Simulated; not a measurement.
ScSiAu: settings compared

The command:

```bash
dft run input.yaml --threads 1 --pin off --max-ram 2560MiB --backend cpu --events-out ev --progress --plain --runs-dir out
```

input.yaml:

```yaml
crystal:
  lattice:
    - [4.186192, 0.0, 0.0]
    - [-2.093096, 3.625349, 0.0]
    - [0.0, 0.0, 6.761316]
  atoms:
    - { symbol: Sc, position: [0.0, 0.0, 0.5] }
    - { symbol: Au, position: [0.6667, 0.3333, 0.2158] }
    - { symbol: Au, position: [0.6666, 0.3333, 0.7842] }
    - { symbol: Sc, position: [0.0, 0.0, 0.0] }
    - { symbol: Si, position: [0.3333, 0.6667, 0.297] }
    - { symbol: Si, position: [0.3334, 0.6667, 0.703] }
  symmetry: { tolerance: 0.0003 }
kpoints:
  mp_grid: { grid: [5, 5, 3], shift: [0, 0, 0] }
magnetization:
  spin_polarized: false
scf:
  occupations: { method: methfessel_paxton, width: 0.228 }
hamiltonian:
  pseudopotentials: { kind: paw }
  xc: pbe
basis:
  ecutwfc: 420
output:
  forces: true
  stress: true
  eigenvalues: true
```

Origin of the cell: a database entry, scaled a little.

Output of this run (shortened):

```
Warning: the atoms were moved onto the symmetric positions of the space group found under crystal.symmetry.tolerance 3.0e-4 (fractional; no operation is sought that the atoms, as they stand i […]
Pseudopotentials: kind: paw
Pseudopotential: Sc, paw, valence charge 11, recommended cutoff 420 eV (normal), Sc.paw
Pseudopotential: Au, paw, valence charge 19, recommended cutoff 420 eV (normal), Au.paw
Pseudopotential: Si, paw, valence charge 4, recommended cutoff 420 eV (normal), Si.paw
Functional definition: PBE
  exchange = pbe_x(kappa = kappa, mu = beta*pi^2/3)
  correlation = pbe_c(beta = beta)
Crystal: 6 atoms, lattice volume = 102.612 Å³
Basis set: ecut = 420 eV, 1985 PW (Γ), exchange–correlation on 60×60×96 points (8 copies of the dense FFT grid, shifted against one another)
Bands: 41, of which v1, the nominal top of the filled ones, is band 34 counted from 1 (33 counted from 0)
Symmetry: 12 space group operations
[… 8 lines left out …]
Initial density: superposition of atomic densities (neutral atoms: chi_scale 0, normalization atom), corrected by the library's trained network
Functional: x = pbe(κ = 0.804, μ = 0.219515), c = pbe(β = 0.066725)
SCF iter   1: F=—  HF=-31846.351350 eV  Δρ=3.32e-3  dr2=1.66e-2
SCF iter   2: F=—  HF=-31846.351696 eV  S|Δr|=    0.00e0  Δρ=1.86e-3  dr2=5.31e-3
SCF iter   3: F=—  HF=-31846.350822 eV  S|Δr|=    0.00e0  Δρ=4.49e-4  dr2=3.97e-4
SCF iter   4: F=—  HF=-31846.350761 eV  S|Δr|=    0.00e0  Δρ=1.48e-4  dr2=3.36e-5
SCF iter   5: F=—  HF=-31846.350718 eV  S|Δr|=    0.00e0  Δρ=4.04e-5  dr2=3.75e-6
SCF iter   6: F=—  HF=-31846.350717 eV  S|Δr|=    0.00e0  Δρ=1.13e-5  dr2=2.92e-7
SCF iter   7: F=-31846.350717 eV  HF=-31846.350717 eV  S|Δr|=    0.00e0  Δρ=3.64e-6  dr2=2.39e-8
SCF 1 converged in 7 iterations: F = -31846.350717 eV  dr2 = 2.39e-8
SCF converged after 7 iterations
Stability not checked: this state was not tested for a lower state beside it, because cold or Methfessel-Paxton smearing, or corrected tetrahedra, fill the levels in a way that the test cannot read (fill_not_monotonic; […]
Free energy (F): -31846.350717 eV
Harris-Foulkes:  -31846.350717 eV  (|F-HF|=1.53e-8)
Internal energy: -31846.353337 eV  (E = F + TS)
E sigma→0 (E₀):  -31846.351372 eV
Entropy (-TS):   0.002620 eV (0.437 meV/atom)
Fermi energy:    15.244090 eV
--- Per-component energies (eV) ---
  E_band       = -840.390262
  E_kinetic    = 1819.748227
  E_local      = -6448.219118  (includes V_loc(G=0)·N_el)
  E_nonlocal   = 354.186243
  E_hartree    = 2650.201627
  E_xc         = -783.529670
  E_vxc        = -913.889976  (∫ρ·V_xc dr)
  E_paw        = -22344.603125  (= ΣΔE_a)
  E_vpaw       = -952.620097  (= ΣTr[D̂ρ^β])
  E_aug_tail   = 0.002757  (compensation charges beyond the density's cutoff)
  E_ewald      = -7094.140278
  E_smearing   = 0.002620  (= −TS)
  Σ components = -31846.350717   (vs F -31846.350717, Δ=0.00e0)
--- Forces (eV/Å), atoms counted from 1 ---
  atom   1  Sc     0.000000    -0.000000     0.000000
  atom   2  Au     0.000000     0.000000     0.074929
  atom   3  Au     0.000000     0.000000    -0.074929
  atom   4  Sc     0.000000     0.000000     0.000000
  atom   5  Si    -0.000000    -0.000000    -0.079822
  atom   6  Si    -0.000000    -0.000000     0.079822
  max |Σ_I F_I| component: 9.30e-16 eV/Å
--- Stress (GPa, compression-positive) ---
        6.946135       0.000000       0.000000
        0.000000       6.946135       0.000000
        0.000000       0.000000       4.766242
  P = ⅓ Tr σ = 6.2195 GPa (62.195 kbar)
```

The same input was run again with these changes:

1. `scf.algorithm` default → density_mixing; `scf.mixing.algorithm` default → anderson; `scf.mixing.beta` default → 0.1; `scf.mixing.ndim` default → 4
2. `scf.algorithm` default → direct_min; `kpoints.mp_grid.grid` [5, 5, 3] → [3, 3, 2]
3. `scf.eigensolver.kind` default → davidson; `basis.precision` default → f64
4. `scf.initial_density.chi_scale` default → 0.0; `kpoints.mp_grid.shift` [0, 0, 0] → [0.5, 0.5, 0.5]; `scf.convergence.dr2_threshold` default → 0.0001

```
 run        end  SCF iterations  P (GPa)  max force component (eV/Å)  gap on mesh (eV)  moment (μB)  ΔE(σ→0) (meV/atom)
base  converged               7     6.22                       0.080                 –            –                   0
   1  converged              19     6.22                       0.080                 –            –                0.00
   2  converged              12     5.40                       0.095                 –            –              -18.08
   3  converged               7     6.22                       0.080                 –            –                0.00
   4  converged               6     6.26                       0.098                 –            –               -1.37
```

Energies are compared only where functional, datasets, charge and starting cell are the same.

Not properties of the system: run 2 (too coarse or loose: `kpoints.mp_grid.grid` = [3, 3, 2]).

Caveats of the base run: no spin-orbit coupling, though heavy elements are present; the k mesh is coarse if the cell is a metal; wide smearing.

Run 4: the SCF threshold is loose for forces; the k mesh keeps only part of the crystal's symmetry.

The base run ran for 2.6 s on 1 thread of Intel(R) Xeon(R) Platinum 8488C (Sapphire Rapids), with other jobs on the host, peak memory 0.44 GiB, from the program's own first density.
